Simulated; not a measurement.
Ti3Nb: the effect of target pressure

Ti3Nb:

```
Nb Ti
1.0
     4.13343    0.00000    0.00000
     0.00000    4.13343    0.00000
     0.00000    0.00000    4.13343
Nb Ti
1 3
Direct
  0.00000 0.00000 0.00000
  0.50000 0.50000 0.00000
  0.50000 0.00000 0.50000
  0.00000 0.50000 0.50000
```

The cell comes from a database or a generator and needn't be the stable form of this composition.

Alike in all runs:

| Item | Value |
| --- | --- |
| Program | unnamed code |
| Task | relaxation of cell and atoms |
| Functional | PBEsol |
| Potentials or basis | built-in PAW |
| Cutoff | 420 eV (not typed: the program's choice for these potentials) |
| k mesh | 7 × 7 × 7 |
| Occupations | fermi-dirac, width 0.05 eV |
| Spin | no spin polarisation |

Each run relaxes the cell or the atoms first.

One run gave: relaxed volume 16.68 Å³/atom. Which target pressure did it use?
A. 20 GPa
B. 2 GPa
C. 10 GPa
D. 30 GPa
E. 0 GPa

B.

```tsv
target pressure	relaxed volume (Å³/atom)
0 GPa	16.93
2 GPa	16.68
5 GPa	16.33
10 GPa	15.81
20 GPa	14.96
30 GPa	14.27
```

Caveats: the plane-wave basis is chosen anew once the cell has moved, so the energies of steps on either side of that aren't comparable; the PAW data sets come from PBE, with cores solved anew for the run's functional, which leaves a small shift of forces and pressure; the volume moved by over 15 % (some runs).

Cost: 6 timed runs behind this (PBEsol cell relaxation; inputs of 4 atoms) took 4 to 5.8 s of wall time each (median 5.2 s), on 2 threads of Intel Xeon 6975P-C (Granite Rapids). Launch command: `dft run input.yaml --threads 2 --pin off --max-ram 5632MiB --backend cpu --events-out ev --progress --plain --runs-dir out`. The hosts were shared, so the times are rough. The program was a development build.
